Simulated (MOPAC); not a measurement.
# How the settings of MOPAC move a run on HgI

Simulated with MOPAC 23.2.5. This is a test of settings. The cell began as a measured structure and was relaxed with r2SCAN+rVV10 in plane waves (unnamed code). All runs are without spin polarisation.

Space group I4/mmm (No. 139), tetragonal; a = 4.890 Å, c = 11.753 Å in the conventional setting, 35.13 Å³ an atom. Around Hg lie 1 Hg at 2.61 Å and 1 I at 2.77 Å; around I lie 1 Hg at 2.77 Å.

The base run uses PM7 on a cluster of 32 atoms.

```
PM7 1SCF GRADIENTS AUX(PRECISION=6) THREADS=1
crystal as a cluster of 2x2x1 conventional cells

Hg 0.000000 1 0.000000 1 1.306312 1
Hg 0.000000 1 0.000000 1 10.446400 1
I 0.000000 1 0.000000 1 4.074603 1
I 0.000000 1 0.000000 1 7.678109 1
Hg 4.890088 1 0.000000 1 1.306312 1
Hg 4.890088 1 0.000000 1 10.446400 1
I 4.890088 1 0.000000 1 4.074603 1
I 4.890088 1 0.000000 1 7.678109 1
Hg 0.000000 1 4.890088 1 1.306312 1
Hg 0.000000 1 4.890088 1 10.446400 1
I 0.000000 1 4.890088 1 4.074603 1
I 0.000000 1 4.890088 1 7.678109 1
Hg 2.445044 1 2.445044 1 7.182669 1
Hg 2.445044 1 2.445044 1 4.570044 1
I 2.445044 1 2.445044 1 9.950960 1
I 2.445044 1 2.445044 1 1.801753 1
Hg 4.890088 1 4.890088 1 1.306312 1
Hg 4.890088 1 4.890088 1 10.446400 1
I 4.890088 1 4.890088 1 4.074603 1
I 4.890088 1 4.890088 1 7.678109 1
Hg 7.335133 1 2.445044 1 7.182669 1
Hg 7.335133 1 2.445044 1 4.570044 1
I 7.335133 1 2.445044 1 9.950960 1
I 7.335133 1 2.445044 1 1.801753 1
Hg 2.445044 1 7.335133 1 7.182669 1
Hg 2.445044 1 7.335133 1 4.570044 1
I 2.445044 1 7.335133 1 9.950960 1
I 2.445044 1 7.335133 1 1.801753 1
Hg 7.335133 1 7.335133 1 7.182669 1
Hg 7.335133 1 7.335133 1 4.570044 1
I 7.335133 1 7.335133 1 9.950960 1
I 7.335133 1 7.335133 1 1.801753 1
Tv 9.780177 1 0.000000 1 0.000000 1
Tv 0.000000 1 9.780177 1 0.000000 1
Tv 0.000000 1 0.000000 1 11.752713 1
```

Command: `mopac run.mop`. It took 2.5 s on 1 thread of Arm Neoverse V1, with other jobs on the host, peak memory 0.022 GiB.

It converged with a gap of 7.03 eV. MOPAC's gap is a Hartree-Fock orbital gap, usually far wider than a measured one, and its energy is the heat of formation.

Each further run moved one setting: method (Hamiltonian); CHARGE (charge of the cell); cluster (size of the cluster in conventional cells). Changes are from the base run, which isn't itself converged in every setting; energies of another Hamiltonian, functional, basis or charge aren't compared.

```json
{"setting": "method = RM1", "how it ended": "refused", "gap change (eV)": "–", "energy change (meV/atom)": "–", "time (s)": "0.04"}
{"setting": "method = MNDO", "how it ended": "converged", "gap change (eV)": "-0.72", "energy change (meV/atom)": "–", "time (s)": "0.98"}
{"setting": "method = MNDOD", "how it ended": "converged", "gap change (eV)": "-1.11", "energy change (meV/atom)": "–", "time (s)": "3.1"}
{"setting": "method = PM6-ORG", "how it ended": "refused", "gap change (eV)": "–", "energy change (meV/atom)": "–", "time (s)": "0.05"}
{"setting": "CHARGE = 2 (poor on purpose)", "how it ended": "refused", "gap change (eV)": "–", "energy change (meV/atom)": "–", "time (s)": "0.05"}
{"setting": "cluster = 1x1x1 (poor on purpose)", "how it ended": "refused", "gap change (eV)": "–", "energy change (meV/atom)": "–", "time (s)": "0.05"}
{"setting": "cluster = 3x3x2", "how it ended": "converged", "gap change (eV)": "-0.33", "energy change (meV/atom)": "50.0", "time (s)": "45"}
```

With method = RM1 nothing was computed: the Hamiltonian has no parameters for an element here. With method = PM6-ORG nothing was computed: the Hamiltonian has no parameters for an element here. With CHARGE = 2 nothing was computed: the program refuses a charged unit cell. With cluster = 1x1x1 nothing was computed: the program refuses so small a cluster.

The end of the log, shortened, for method = RM1:

```
    NO.       ATOM           X           Y           Z
  I: (RM1): G.B. ROCHA, R.O. FREIRE, A.M.SIMAS, J.J.P. STEWART, J. COMP. CHEM. 27, 1101 (2006)
 DATA ARE NOT AVAILABLE FOR ELEMENT NO. 80
          SOME ELEMENTS HAVE BEEN SPECIFIED FOR WHICH
          NO PARAMETERS ARE AVAILABLE.  CALCULATION STOPPED.
          Parameters for some elements are missing
           Empirical Formula: Hg16 I16  =    32 atoms
 *     Error and normal termination messages reported in this calculation     *
 * Parameters for some elements are missing                                   *
 * JOB ENDED NORMALLY                                                         *
 TOTAL JOB TIME:             0.00 SECONDS
 == MOPAC DONE ==
```

No spin-orbit coupling is included; it can move band edges with weight on the heavy atoms by tenths of an eV.
